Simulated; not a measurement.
# CdF2 with a Cd vacancy: Gradients around a point defect

Defect: a Cd vacancy, cell charge -2, 23 atoms; a supercell of CdF2 (fluorite type, Fm-3m) built from an entry of the Crystallography Open Database (COD), with all atoms left at the host's positions.

Space group Fm-3m (No. 225); a = 10.7760 Å.

| site | Wyckoff | site symmetry | x | y | z |
| --- | --- | --- | --- | --- | --- |
| Cd1 | 24d | m.mm | 0.2500 | 0.2500 | 0.0000 |
| Cd7 | 4b | m-3m | 0.5000 | 0.5000 | 0.5000 |
| F8 | 32f | .3m | 0.1250 | 0.1250 | 0.1250 |
| F11 | 32f | .3m | 0.6250 | 0.3750 | 0.3750 |

One atom of each set is listed; the run and its k-mesh use a cell of 23 atoms with edges of 7.62, 7.62, 7.62 Å.

The vacancy sits at fractional position (0.0000, 0.0000, 0.0000).

All values are calculated (DFT, PBE, plane waves and PAW, scalar-relativistic, 420 eV cutoff, Γ-centred 3×3×3 k-points, Fermi–Dirac smearing 0.01 eV, cell charge -2), not measured.

V_zz is the principal component of the electric field gradient with the largest magnitude, and η = (V_xx − V_yy)/V_zz.

(1) List the sites by distance from the defect with their parameters.

## Answers

(1) The run is not spin-polarised.

```
site  atoms alike  distance (Å)  V_zz (10²¹ V/m²)     η
  F8            8          2.33             -5.21  0.00
 Cd1            6          3.81              2.86  0.84
 F11            8          4.47              0.67  0.00
 Cd7            1          5.39              0.00     –
```

In the pure host every site is cubic and has no gradient, so all of these come from the defect and its images.

The defect repeats with the cell of 23 atoms, so it feels its images. Cd1, F11 and Cd7 lie about as near to a second image as to the first, so V_zz and η there (zeros too) aren't those beside a lone defect. A uniform background compensates the cell's charge. Without spin–orbit coupling (the program notes it for Cd) the gradients can shift by some per cent, and by up to a factor of two, as the program warns. The neighbours have not yet relaxed around the defect (largest force 0.74 eV/Å), and relaxing can change the values around it severalfold.

Hardware: 1 thread of Arm Neoverse V2 (aarch64; 8 cores open to the job, memory cap 2.5 GiB, no GPU), a shared host with a load of 0.2 a core. Wall time 20 s, CPU time 20 s, peak memory 0.67 GiB.
